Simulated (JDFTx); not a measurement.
Here is a JDFTx 1.7.0 (patched build) calculation.

The input TiRu.in:

```
lattice \
    5.7957900242     0.0000000000     0.0000000000 \
    0.0000000000     5.7957900242     0.0000000000 \
    0.0000000000     0.0000000000     5.7957900242
coords-type Lattice
ion Ru     0.0000000000     0.0000000000     0.0000000000 1
ion Ti     0.5000000000     0.5000000000     0.5000000000 1

ion-species pseudo/Ru.upf
ion-species pseudo/Ti.upf
elec-cutoff 42 336
elec-ex-corr gga-PBEsol
kpoint-folding 9 9 9
elec-smearing Fermi 0.0018374661
elec-n-bands 21
electronic-SCF nIterations 100 energyDiffThreshold 1e-09
electronic-minimize nIterations 30 energyDiffThreshold 1e-7
converge-empty-states yes
forces-output-coords Cartesian

dump-name run.$VAR
dump End Ecomponents EigStats BandEigs Kpoints Forces Stress ElecDensity Dtot KEdensity
```

Potentials or basis: PseudoDojo-SR-PBEsol-0.4.1-standard with smoothed tails.

Run with:

```console
$ jdftx -c 1 -i TiRu.in -o TiRu.out
```

**Question.** Estimate the pressure.

**Answer.** -4.4 GPa.

**Question.** Predict the band gap on the k mesh.

**Answer.** None (metal or under the smearing width).

The PBEsol single point behind this (2 atoms in its input) took 88 s of wall time on one thread of Arm Neoverse V2. The host was shared with other jobs, which can slow a run.
